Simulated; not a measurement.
Sc2Al: a faulty run and its cure

Intended: Sc2Al, PBEsol, plane waves and PAW. The input:

```yaml
crystal:
  lattice:
    - [9.2456992661, -1.0e-10, 0.0]
    - [-4.622849633, 8.0070104402, 0.0]
    - [0.0, 0.0, 11.6434020564]
  atoms:
    - { symbol: Sc, position: [0.0, 0.0, 0.0] }
    - { symbol: Sc, position: [0.0, 0.0, 0.5] }
    - { symbol: Sc, position: [0.3333333333, 0.6666666667, 0.75] }
    - { symbol: Sc, position: [0.6666666667, 0.3333333333, 0.25] }
    - { symbol: Al, position: [0.3333333333, 0.6666666667, 0.25] }
    - { symbol: Al, position: [0.6666666667, 0.3333333333, 0.75] }
basis:
  ecutwfc: 420
kpoints:
  mp_grid: { grid: [3, 3, 2] }
hamiltonian:
  xc: pbesol
scf:
  occupations: { method: gaussian, width: 0.1 }
  max_iter: 98
output:
  forces: true
  stress: true
  eigenvalues: true
```

Command:

```bash
dft run input.yaml --threads 1 --pin off --max-ram 2560MiB --backend cpu --events-out ev --progress --plain --runs-dir out
```

From the log (HF is the Harris–Foulkes energy, dr2 the density residual in eV):

```text
band count auto-derived: 44, from the close of a first SCF at 31 (N_el = 50.0; filled up to band 25; 31 by the electrons, moments and atoms)
Pseudopotential: Sc, paw, valence charge 11, recommended cutoff 420 eV (normal)
Pseudopotential: Al, paw, valence charge 3, recommended cutoff 420 eV (normal)
Crystal: 6 atoms, lattice volume = 861.966 Å³
Basis set: ecut = 420 eV, 16803 PW (Γ), exchange–correlation on 128×128×160 points (8 copies of the dense FFT grid, shifted against one another)
Bands: 31, of which v1, the nominal top of the filled ones, is band 25 counted from 1 (24 counted from 0)
Symmetry: 24 space group operations
Space group: P63/mmc (ITA 194), of the structure as read, at distance tolerance 9.5e-5 Å
k-points: 6 of 18
PAW frozen core: Sc, regenerated for the run's functional, and the local potential with it (the file was generated under x = pbe(κ = 0.804, μ = 0.2195), c = pbe(β = 0.0667))
PAW frozen core: Al, regenerated for the run's functional, and the local potential with it (the file was generated under x = pbe(κ = 0.804, μ = 0.2195), c = pbe(β = 0.0667))
Initial density: superposition of atomic densities, corrected by the library's trained network
SCF iter   1: HF=-9469.953184 eV  Δρ=8.98e-3  dr2=2.67e0
SCF iter   2: HF=-9469.860564 eV  Δρ=7.57e-3  dr2=9.45e-1
SCF iter   3: HF=-9469.952247 eV  Δρ=1.20e-2  dr2=2.31e0  recentre
SCF iter   4: HF=-9469.880867 eV  Δρ=3.89e-3  dr2=1.65e-1
   ...
iteration 35: the SCF's residuals had fallen too slowly under its mixing. It goes on by minimising its free energy, and can end on another state than longer mixing would; under `scf.algorithm: density_mixing` no SCF does so, but by `scf.convergence.dm_fallback`
SCF iter  38: HF=-9469.904370 eV  Δρ=2.00e-6  dr2=4.39e-8
SCF iter  39: F=-9469.904370 eV  HF=-9469.904370 eV  Δρ=7.28e-7  dr2=1.06e-8
SCF iter  40: F=-9469.904370 eV  HF=-9469.904370 eV  Δρ=7.18e-7  dr2=1.01e-8
SCF 1, on 31 bands, converged in 40 iterations: F = -9469.904370 eV; the run's SCF on all bands comes behind
The result of the SCF on 31 bands, without a stress, told ahead of the SCF on all bands, whose result is the run's:
SCF converged after 40 iterations
Stability not told: the SCF's own minimisation came to no verdict on its close, and a probe of this close did not settle it; the lowest value that the minimisation read is 6.4e-1 (residual 5.3e-5): no lower mode is shown, and none is ruled out
Free energy (F): -9469.904370 eV
E sigma→0 (E₀):  -9469.738692 eV
Entropy (-TS):   -0.331354 eV (-55.226 meV/atom)
Fermi energy:    -1.041084 eV
--- Forces (eV/Å), atoms counted from 1 ---
  atom   1  Sc    -0.00000000    -0.00000000     0.00000000
  atom   2  Sc     0.00000000     0.00000000     0.00000000
  atom   3  Sc     0.00000000     0.00000000     0.00000000
  atom   4  Sc    -0.00000000    -0.00000000     0.00000000
  atom   5  Al    -0.00000000    -0.00000000     0.00000000
  atom   6  Al     0.00000000     0.00000000     0.00000000
```

**Question.** Which fault does the input hold?
A. Lattice vectors in bohr read as angstrom
B. No spin polarisation on a magnet
C. One k-point for a metal
D. Too few SCF iterations allowed
E. A Hubbard U on a species that isn't in the cell

**Answer.** A. Every length is 1.89 times too long, so the atoms are nearly free. The cure is the vectors in angstrom.

Fix (which also takes the mesh and iteration limit of the reference run):

```diff
 crystal:
   lattice:
-    - [9.2456992661, -1.0e-10, 0.0]
-    - [-4.622849633, 8.0070104402, 0.0]
-    - [0.0, 0.0, 11.6434020564]
+    - [4.8926114005, 0.0, 0.0]
+    - [-2.4463057002, 4.2371257637, 0.0]
+    - [0.0, 0.0, 6.16142057]
 kpoints:
-  mp_grid: { grid: [3, 3, 2] }
+  mp_grid: { grid: [12, 12, 6] }
 scf:
-  max_iter: 98
```

The mended run converges, with a pressure of -2.06 GPa, no gap. The faulty run's energy lay 4.49 eV per atom higher.

The mended run took 19 s on 1 thread of Intel(R) Xeon(R) Platinum 8259CL CPU @ 2.50GHz (Skylake/Cascade Lake), with other jobs on the host, peak memory 0.54 GiB.